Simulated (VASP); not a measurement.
# TiS (P-6m2) in VASP: settings compared, part 2 of 2

VASP 6.6.1. Earlier steps stand in the parts before.

### 3 Single point, PBEsol

The input, INCAR:

```
PREC = Accurate
ENCUT = 550
EDIFF = 1E-6
ISMEAR = 0
SIGMA = 0.02
LREAL = F
LASPH = T
NELM = 100
ALGO = Normal
ISIF = 2
LWAVE = F
LCHARG = T
GGA = PS
LELF = T
LVHAR = T
```

The input, KPOINTS:

```
regular mesh
0
Gamma
  9 9 8
```

The input, POSCAR:

```
TiS
1.0
    3.2671707815      0.0000000000      0.0000000000
   -1.6335853908      2.8294528953      0.0000000000
    0.0000000000      0.0000000000      3.2170621100
Ti S
1 1
Cartesian
    1.6335853909      0.9431509650      0.0000000000
    0.0000000000      0.0000000000      1.6085310550
```

Potentials or basis: VASP PAW PBE potentials, release 64 (Ti_sv_GW, S_GW).

Run with:

```sh
cat potpaw_PBE.64/Ti_sv_GW/POTCAR potpaw_PBE.64/S_GW/POTCAR > POTCAR
mpirun -np 1 vasp_std > vasp.out
```

OUTCAR:

```text
PREC = Accurate
   ENCUT = 550
   EDIFF = 1E-6
   ISMEAR = 0
   LREAL = F
   LASPH = T
   NELM = 100
   ISIF = 2
   GGA = PS

 ion  position               nearest neighbor table
   1  0.667  0.333  0.000-   2 2.48   2 2.48   2 2.48   2 2.48   2 2.48   2 2.48
   2  0.000  0.000  0.500-   1 2.48   1 2.48   1 2.48   1 2.48   1 2.48   1 2.48

  LATTYP: Found a hexagonal cell.
 ALAT       =     3.2671707815
 C/A-ratio  =     0.9846629776

  Lattice vectors:

 A1 = (   3.2671707815,   0.0000000000,   0.0000000000)
 A2 = (  -1.6335853908,   2.8294528953,   0.0000000000)
 A3 = (   0.0000000000,   0.0000000000,   3.2170621100)

Analysis of symmetry for initial positions (statically):
=====================================================================
 Subroutine PRICEL returns:
 Original cell was already a primitive cell.

 Routine SETGRP: Setting up the symmetry group for a
 hexagonal supercell.

 Subroutine GETGRP returns: Found 12 space group operations
 (whereof 12 operations were pure point group operations)
 out of a pool of 24 trial point group operations.

The static configuration has the point symmetry D_3h.

Analysis of symmetry for dynamics (positions and initial velocities):
=====================================================================
 Subroutine PRICEL returns:
 Original cell was already a primitive cell.

 Routine SETGRP: Setting up the symmetry group for a
 hexagonal supercell.

 Subroutine GETGRP returns: Found 12 space group operations
 (whereof 12 operations were pure point group operations)
 out of a pool of 24 trial point group operations.

The dynamic configuration has the point symmetry D_3h.

 Subroutine INISYM returns: Found 12 space group operations
 (whereof 12 operations are pure point group operations),
 and found     1 'primitive' translations

----------------------------------------------------------------------------------------

                                     Primitive cell

  volume of cell :      29.7395

  direct lattice vectors                    reciprocal lattice vectors
     3.267170781  0.000000000  0.000000000     0.306075215  0.176712608  0.000000000
    -1.633585391  2.829452895  0.000000000     0.000000000  0.353425216  0.000000000
     0.000000000  0.000000000  3.217062110     0.000000000  0.000000000  0.310842615

  length of vectors
     3.267170781  3.267170782  3.217062110     0.353425216  0.353425216  0.310842615

  position of ions in fractional coordinates (direct lattice)
     0.666666667  0.333333333  0.000000000
     0.000000000  0.000000000  0.500000000

  ion indices of the primitive-cell ions
   primitive index   ion index
                 1           1
                 2           2

----------------------------------------------------------------------------------------

 KPOINTS: regular mesh

Automatic generation of k-mesh.
 Grid dimensions read from file:
 generate k-points for:    9    9    8

 Generating k-lattice:

  Cartesian coordinates                     Fractional coordinates (reciprocal lattice)
     0.034008357  0.019634734  0.000000000     0.111111111 -0.000000000  0.000000000
     0.000000000  0.039269468  0.000000000     0.000000000  0.111111111  0.000000000
[... 68 lines left out ...]
   total plane-waves  NPLWV =  21952
   dimension x,y,z NGX =    28 NGY =   28 NGZ =   28
   dimension x,y,z NGXF=    56 NGYF=   56 NGZF=   56
   ions per type =               1   1
   NGX,Y,Z   is equivalent  to a cutoff of  14.25, 14.25, 14.47 a.u.
   NGXF,Y,Z  is equivalent  to a cutoff of  28.49, 28.49, 28.94 a.u.
 SYSTEM =  unknown system
   PREC   = accura    normal or accurate (medium, high low for compatibility)
   ISTART =      0    job   : 0-new  1-cont  2-samecut
   ICHARG =      2    charge: 1-file 2-atom 10-const
   ISPIN  =      1    spin polarized calculation?
   LNONCOLLINEAR =      F non collinear calculations
   LSORBIT =      F    spin-orbit coupling
   LASPH  =      T    aspherical Exc in radial PAW
   ENCUT  =  550.0 eV  40.42 Ry    6.36 a.u.   6.25  6.25  6.15*2*pi/ulx,y,z
   NELM   =    100;   NELMIN=  2; NELMDL= -5     # of ELM steps
   EDIFF  = 0.1E-05   stopping-criterion for ELM
   LREAL  =      F    real-space projection
   EDIFFG = 0.1E-04   stopping-criterion for IOM
   NSW    =      0    number of steps for IOM
   IBRION =     -1    ionic relax: 0-MD 1-quasi-New 2-CG
   NFREE  =      0    steps in history (QN), initial steepest desc. (CG)
   ISIF   =      2    stress and relaxation
   ISYM   =      2    0-nonsym 1-usesym 2-fastsym
   POTIM  = 0.5000    time-step for ionic-motion
   TEBEG  =    0.0;   TEEND  =   0.0 temperature during run
   PSTRESS=    0.0 pullay stress
   NELECT =      18.0000    total number of electrons
   NUPDOWN=      -1.0000    fix difference up-down
   EMIN   =  10.00;   EMAX   =-10.00  energy-range for DOS
   EFERMI =   0.00;   METHOD = LEGACY
   ISMEAR =     0;   SIGMA  =   0.02  broadening in eV -4-tet -1-fermi 0-gaus
   EFERMI_NEDOS =   21; number of points for ismear=-14 and -15
   IALGO  =     38    algorithm
   IMIX   =      4    mixing-type and parameters
     AMIX     =   0.40;   BMIX     =  1.00
     AMIX_MAG =   1.60;   BMIX_MAG =  1.00
  volume/ion in A,a.u.               =      14.87       100.35
  Fermi-wavevector in a.u.,A,eV,Ry     =   1.384802  2.616897 26.091582  1.917677
  Thomas-Fermi vector in A             =   2.509272
   LORBIT       =      0    0 simple, 1 ext, 2 COOP (PROOUT), +10 PAW based schemes
   GGA     = PS    functional components
   LHFCALC =     F    Hartree Fock is set to
   AEXX    =    0.0000 exact exchange contribution
   IVDW    =     0    specifies the selected vdW correction
   LEPSILON=     F    determine dielectric tensor
   LRPA    =     F    only Hartree local field effects (RPA)
 non-spin polarized calculation
 Gauss-broadening in eV      SIGMA  =   0.02
  energy-cutoff  :      550.00
  volume of cell :       29.74
 maximum number of plane-waves:       889
 NGX is ok and might be reduce to    28
   NGX = 13   NGY = 13   NGZ = 13

 number of electron      17.9999999 magnetization

 Free energy of the ion-electron system (eV)
  ---------------------------------------------------
  ext. energy  EPLUGINS =         0.00000000
  ---------------------------------------------------
  free energy    TOTEN  =       -18.20580795 eV

  energy without entropy =      -18.20577215  energy(sigma->0) =      -18.20579005

 E-fermi :   9.7314     XC(G=0): -11.9143

 val. band max:        9.6409675208   @ k =   0.0000   0.0000   0.5000
 cond. band min:       9.7314896147   @ k =   0.3333   0.3333   0.0000
 fundamental gap:      0.0905220939
 Fermi energy:         9.7313778687

 k-point     1 :       0.0000    0.0000    0.0000
  band No.  band energies     occupation
      1     -47.2811      2.00000
      2     -23.7035      2.00000
      3     -23.5299      2.00000
      4     -23.5299      2.00000
      5      -6.0249      2.00000
      6       6.5668      2.00000
      7       6.5668      2.00000
      8       6.9914      2.00000
      9       7.5477      2.00000
     10      11.0002      0.00000
     11      11.0002      0.00000
     12      12.3374      0.00000
     13      12.3386      0.00000
[... 610 lines left out ...]
  band No.  band energies     occupation
      1     -47.2524      2.00000
      2     -23.8295      2.00000
      3     -23.6612      2.00000
      4     -23.5491      2.00000
      5      -4.1750      2.00000
      6       3.2690      2.00000
      7       4.2124      2.00000
      8       5.9116      2.00000
      9       8.8989      2.00000
     10      10.9413      0.00000
     11      11.2852      0.00000
     12      12.3239      0.00000
     13      13.2557      0.00000

 [... further k-points ...]

------------------------ aborting loop because EDIFF is reached ----------------------------------------

  FORCE on cell =-STRESS in cart. coord.  units (eV):
  Direction    XX          YY          ZZ          XY          YZ          ZX
  --------------------------------------------------------------------------------------
  -------------------------------------------------------------------------------------
  Total       -1.1015898     -1.1015898     -1.2558472      0.0000000     -0.0000000      0.0000000
  in kB      -59.3467216    -59.3467216    -67.6571405      0.0000000     -0.0000000      0.0000000
  external PRESSURE =     -62.1168613 kB  Pullay stress =       0.0000000 kB

 VOLUME and BASIS-vectors are now :
 -----------------------------------------------------------------------------
  energy-cutoff  :      550.00
  volume of cell :       29.74
      direct lattice vectors                 reciprocal lattice vectors
     3.267170781  0.000000000  0.000000000     0.306075215  0.176712608  0.000000000
    -1.633585391  2.829452895  0.000000000     0.000000000  0.353425216  0.000000000
     0.000000000  0.000000000  3.217062110     0.000000000  0.000000000  0.310842615

 POSITION                                       TOTAL-FORCE (eV/Angst)
 -----------------------------------------------------------------------------------
      1.63359      0.94315      0.00000         0.000000      0.000000      0.000000
      0.00000      0.00000      1.60853        -0.000000      0.000000      0.000000
 -----------------------------------------------------------------------------------
    total drift:                               -0.000001      0.000000      0.000000

  FREE ENERGIE OF THE ION-ELECTRON SYSTEM (eV)
  ---------------------------------------------------
  free  energy   TOTEN  =       -18.2058079518 eV

  energy  without entropy=      -18.2057721518  energy(sigma->0) =      -18.20579005
```

OSZICAR:

```text
N       E                     dE             d eps       ncg     rms          rms(c)
DAV:   1     0.176214676791E+03    0.17621E+03   -0.10482E+04  1939   0.156E+03
DAV:   2    -0.730174897071E+01   -0.18352E+03   -0.17502E+03  2615   0.639E+02
DAV:   3    -0.213879983535E+02   -0.14086E+02   -0.13877E+02  2451   0.156E+02
DAV:   4    -0.218957372795E+02   -0.50774E+00   -0.50578E+00  2441   0.266E+01
DAV:   5    -0.219225396820E+02   -0.26802E-01   -0.26758E-01  2316   0.556E+00    0.940E+00
DAV:   6    -0.182728994765E+02    0.36496E+01   -0.18247E+01  2976   0.762E+01    0.297E+00
DAV:   7    -0.182381471245E+02    0.34752E-01   -0.91409E-01  3094   0.208E+01    0.142E+00
DAV:   8    -0.182151038355E+02    0.23043E-01   -0.17846E-01  2990   0.629E+00    0.551E-01
DAV:   9    -0.182057942436E+02    0.93096E-02   -0.41569E-02  2950   0.450E+00    0.868E-02
DAV:  10    -0.182059524828E+02   -0.15824E-03   -0.19779E-03  2756   0.709E-01    0.708E-02
DAV:  11    -0.182058563337E+02    0.96149E-04   -0.13415E-03  3014   0.824E-01    0.439E-02
DAV:  12    -0.182058075804E+02    0.48753E-04   -0.21326E-04  2900   0.336E-01    0.194E-03
DAV:  13    -0.182058079518E+02   -0.37140E-06   -0.44465E-06  2013   0.230E-02
   1 F= -.18205808E+02 E0= -.18205790E+02  d E =-.357999E-04
```

stdout:

```text
POSCAR found type information on POSCAR TiS
 POSCAR found :  2 types and       2 ions
 scaLAPACK will be used
 -----------------------------------------------------------------------------
|                                                                             |
|                                                                             |
|     You enforced a specific xc type in the INCAR file but a different       |
|     I HOPE YOU KNOW WHAT YOU ARE DOING!                                     |
|                                                                             |
 -----------------------------------------------------------------------------

 LDA part: xc-table for (Slater+PW92), standard interpolation
 POSCAR, INCAR and KPOINTS ok, starting setup
 FFT: planning ... GRIDC
 FFT: planning ... GRID_SOFT
 FFT: planning ... GRID
 WAVECAR not read
 entering main loop
```

Wall time 38 s (1 thread of Intel Xeon Platinum 8559C (Emerald Rapids), shared host); peak memory 0.19 GiB.

What came out:

* Free energy: -18.2058 eV
* Pressure: -6.2 GPa
* Band gap on the k mesh: none (metal or under the smearing width)

Caveat: the PAW data sets were made with another functional, which shifts forces and pressure a little.

### 4 Single point, PBEsol

The input, run.py:

```python
from ase.calculators.vasp import Vasp
from ase.dft.bandgap import bandgap
from ase.spacegroup import crystal

atoms = crystal(
    ['Ti', 'S'],
    basis=[[0.6666666667, 0.3333333333, 0.0], [0.0, 0.0, 0.5]],
    spacegroup=187,
    setting=1,
    cellpar=[3.26717078, 3.26717078, 3.21706211, 90.0, 90.0, 120.0],
    primitive_cell=True,
)
calc = Vasp(
    directory='calc',
    xc='pbesol',
    pp='PBE',
    setups='gw',
    prec='Accurate',
    encut=550,
    ediff=1e-06,
    ismear=0,
    sigma=0.02,
    lreal=False,
    lasph=True,
    nelm=100,
    algo='Normal',
    isif=2,
    lwave=False,
    lcharg=True,
    lelf=True,
    lvhar=True,
    kpts=[9, 9, 8],
    gamma=True,
    nbands=16,
)
atoms.calc = calc

print('energy (eV):', atoms.get_potential_energy())
print('free energy (eV):', atoms.get_potential_energy(force_consistent=True))
print('forces (eV/A):')
print(atoms.get_forces())
print('stress (eV/A^3, Voigt):', atoms.get_stress())
print('Fermi level (eV):', calc.get_fermi_level())
gap, top, bottom = bandgap(calc)
print('band gap (eV):', gap, 'from (spin, k, band)', top, 'to', bottom)
```

Run with:

```sh
python run.py
```

It took 45 s on 1 thread of Intel Xeon Platinum 8559C (Emerald Rapids), shared host; peak memory 0.19 GiB.

The run converged. Its results:

| Item | Value |
| --- | --- |
| Free energy | -18.2058 eV |
| Pressure | -6.2 GPa |
| Band gap on the k mesh | none (metal or under the smearing width) |

Stress tensor (GPa, compression positive):
```
-5.94  0.00  0.00
 0.00 -5.94  0.00
 0.00  0.00 -6.77
```

Levels at points of the mesh, in eV from the Fermi level:
| k point | band 6 | band 7 | band 8 | band 9 | band 10 | band 11 | band 12 | band 13 |
| --- | --- | --- | --- | --- | --- | --- | --- | --- |
| (0.00, 0.00, 0.00) | -3.16 | -3.16 | -2.74 | -2.18 | 1.27 | 1.27 | 2.61 | 2.61 |
| (0.00, 0.00, 0.50) | -7.95 | -2.62 | -2.62 | -0.09 | -0.09 | 1.69 | 1.83 | 1.83 |

Caveat: the PAW data sets were made with another functional, which shifts forces and pressure a little.

### 5 Single point, PBE

The input, INCAR:

```
SYSTEM = TiS
PREC = Accurate
ENCUT = 450
EDIFF = 1E-7
ISMEAR = 0
SIGMA = 0.02
LREAL = .False.
LASPH = .True.
NELM = 60
ALGO = Fast
ISIF = 2
LWAVE = .False.
LCHARG = .False.
GGA = PE
```

The input, KPOINTS:

```
Automatic mesh
0
Gamma
  6 6 5
  0 0 0
```

The input, POSCAR:

```
TiS
1.0
    3.2671707815      0.0000000000      0.0000000000
   -1.6335853908      2.8294528953      0.0000000000
    0.0000000000      0.0000000000      3.2170621100
Ti S
1 1
Direct
    0.6666666667      0.3333333333      0.0000000000
    0.0000000000      0.0000000000      0.5000000000
```

Run with:

```sh
cat potpaw_PBE.64/Ti_sv_GW/POTCAR potpaw_PBE.64/S_GW/POTCAR > POTCAR
mpirun -np 1 vasp_std > vasp.out
```

Run time: 48 s. Hardware: 1 thread of Intel Xeon Platinum 8488C (Sapphire Rapids), shared host; peak memory 0.14 GiB.

It converged, with:

| Quantity | Value |
| --- | --- |
| Free energy | -17.1446 eV |
| Pressure | 0.0 GPa |
| Band gap on the k mesh | none (metal or under the smearing width) |

Stress tensor (GPa, compression positive):
```
 0.03  0.00  0.00
 0.00  0.03  0.00
 0.00  0.00 -0.08
```

Levels at points of the mesh, in eV from the Fermi level:
```csv
k point,band 5,band 6,band 7,band 8,band 9,band 10,band 11,band 12,band 13
"(0.00, 0.00, 0.00)",-15.75,-3.14,-3.14,-2.73,-2.12,1.32,1.32,2.62,3.84
"(0.50, 0.00, 0.00)",-14.04,-7.47,-3.72,-3.02,-1.81,0.84,2.21,3.07,5.04
```

Caveat: the k mesh is coarse (spacing up to 0.39 Å⁻¹), so the values aren't converged; the cutoff is under 1.25 times the usual one of these potentials, so pressure, stress and relaxed cells hold a basis-set (Pulay) error.

### 6 The reference run

An earlier run on the cell as given: functional PBE; potentials or basis VASP PAW PBE potentials, release 64 (Ti_sv, S); cutoff 520 eV; k mesh 9 × 9 × 8; occupations fermi-dirac, width 0.05 eV; no spin polarisation.

- Pressure: 0.3 GPa
- Band gap on the k mesh: none (metal or under the smearing width)

### 7 The runs side by side

```csv
level,potentials or basis,k mesh,cutoff (eV),smearing,mesh quality,gap on the mesh (eV),pressure (GPa)
PBE,"VASP PAW PBE potentials, release 64 (Ti_sv_GW, S_GW)",5 × 5 × 4,500,gaussian 0.02 eV,coarse,none,-0.1
PBEsol,"VASP PAW PBE potentials, release 64 (Ti_sv_GW, S_GW)",9 × 9 × 8,550,gaussian 0.02 eV,not flagged,none,-6.2
PBE,"VASP PAW PBE potentials, release 64 (Ti_sv_GW, S_GW)",6 × 6 × 5,450,gaussian 0.02 eV,coarse,none,0.0
PBE,"VASP PAW PBE potentials, release 64 (Ti_sv, S)",9 × 9 × 8,520,fermi-dirac 0.05 eV,not flagged,none,0.3
```

Alike in all rows: task single point; no spin polarisation; cell as given.

Caveats: some runs use coarse meshes; the PAW data sets were made with another functional, which shifts forces and pressure a little (some runs); the cutoff is under 1.25 times the usual one of these potentials, so pressure, stress and relaxed cells hold a basis-set (Pulay) error (some runs).

Absolute energies hang on the potentials; compare differences alone.
